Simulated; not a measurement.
# TiGa3: properties at the relaxed cell

One table from this session's results is given with a row withheld; the runs are named, their logs left out.

Program: an electronic-structure code. Level of theory: DFT PBE, scalar-relativistic, plane waves, PAW. These are calculated values, not measurements.

1 further run of the same task is left out (set aside as unsound or not needed).

**The structure to begin with**

It takes space group I4/mmm (No. 139, tetragonal). Conventional cell: a = 3.801 Å, b = 3.801 Å, c = 8.822 Å, α = 90.00°, β = 90.00°, γ = 90.00°. Ti (site symmetry 4/mmm) is surrounded by 12 Ga at 2.69 to 2.91 Å. Ga (site symmetry 4/mmm) has 4 Ti at 2.69 Å and 8 Ga at 2.91 Å as nearest neighbours. Ga (site symmetry -4m2) has 8 Ga at 2.69 to 2.91 Å and 4 Ti at 2.91 Å as nearest neighbours.

As a file:

```cif
data_structure
_symmetry_space_group_name_H-M 'I4/mmm'
_symmetry_Int_Tables_number 139
_cell_length_a 3.8014
_cell_length_b 3.8014
_cell_length_c 8.8223
_cell_angle_alpha 90.000
_cell_angle_beta 90.000
_cell_angle_gamma 90.000
_cell_volume 127.49
loop_
_atom_site_label
_atom_site_type_symbol
_atom_site_symmetry_multiplicity
_atom_site_Wyckoff_symbol
_atom_site_fract_x
_atom_site_fract_y
_atom_site_fract_z
_atom_site_occupancy
Ti1 Ti 2 a 0.00000 0.00000 0.00000 1
Ga1 Ga 2 b 0.50000 0.50000 0.00000 1
Ga2 Ga 4 d 0.00000 0.50000 0.25000 1
```

It is the result of an earlier relaxation at this level (volume 15.94 Å³/atom; gap on the mesh: none (metal)).

Set-up of the first run:

input.yaml reads:

```yaml
crystal:
  lattice:
    - [-1.9006816571, 1.9006816571, 4.4111421713]
    - [1.9006816571, -1.9006816571, 4.4111421713]
    - [1.9006816571, 1.9006816571, -4.4111421713]
  atoms:
    - { symbol: Ti, position: [0.0, 0.0, 0.0] }
    - { symbol: Ga, position: [0.5, 0.5, 0.0] }
    - { symbol: Ga, position: [0.75, 0.25, 0.5] }
    - { symbol: Ga, position: [0.25, 0.75, 0.5] }
basis:
  ecutwfc: 420
kpoints:
  mp_grid: { grid: [16, 16, 16] }
  band_path:
    path:
      - [[0.0, 0.0, 0.0], [0.0, 0.0, 0.5], [0.25, 0.25, 0.25], [0.0, 0.5, 0.0], [0.0, 0.0, 0.0], [0.5, 0.5, -0.5], [0.29641482, 0.70358518, -0.29641482]]
      - [[-0.29641482, 0.29641482, 0.29641482], [0.0, 0.0, 0.0]]
      - [[0.0, 0.0, 0.5], [-0.09282964, 0.09282964, 0.5]]
      - [[0.5, 0.5, -0.09282964], [0.5, 0.5, -0.5]]
    npoints: 14
hamiltonian:
  xc: pbe
scf:
  occupations: { method: gaussian, width: 0.1 }
  n_extra_bands: 10
output:
  forces: true
  stress: true
  eigenvalues: true
  populations: true
  dos: { projected: true, de: 0.02, nscf_kmesh: { grid: [24, 24, 24] } }
  bader: true
```

Launch:

```sh
> dft run input.yaml --threads 1 --pin off --max-ram 2560MiB --backend cpu --events-out ev --progress --plain --runs-dir out
```

Steps of the session up to this table: Static run: bands, density of states and charges; The cell as listed, for comparison; Volume × 0.97; Volume × 1.03; The cell scaled to 0.94 of its volume; The cell scaled to 1.06 of its volume; Point at V/V0 = 0.91; The cell scaled to 1.10 of its volume; The cell scaled to 0.88 of its volume.

One of the session's tables, all rows but one given; the rest of the session is left out.

It belongs to the step «Energy against volume». 

| volume (Å³/atom) | energy above the lowest point (meV/atom) | pressure (GPa) |
| --- | --- | --- |
| 14.023 | 90.0 | 17.01 |
| 14.501 | 47.5 | 11.62 |
| 14.980 | 19.9 | 7.07 |
| 15.458 | 4.7 | 3.23 |
| 15.936 | 0.0 | 0.00 |
| 16.414 | ? | ? |
| 16.892 | 15.9 | -5.03 |
| 17.529 | 41.2 | -7.53 |

Estimate the missing values for volume (Å³/atom) = 16.414.

Worked estimate for «energy above the lowest point (meV/atom)». A straight line through the neighbours (15.936, 0.0) and (16.892, 15.9) gives 0.0 + (15.9 − 0.0) × (16.414 − 15.936) / (16.892 − 15.936) = 8.0; a parabola fitted to 4 rows on both sides gives 4.3.

**Answer.** energy above the lowest point (meV/atom): 4.2; pressure (GPa): -2.73. In «energy above the lowest point (meV/atom)» the line misses by +3.8 and the parabola by +0.1.

Wall time of the runs with 4 atoms in the input, where recorded: PBE single point (2 runs), 45 s to 2.5 min each; PBE fixed-volume relaxation (7 runs), 2 to 2.5 min each; PBE cell relaxation, 2.6 min. They ran on one thread of Arm Neoverse V1. Each time covers all that its run computed. The hosts were shared with other jobs. The program was a development build.
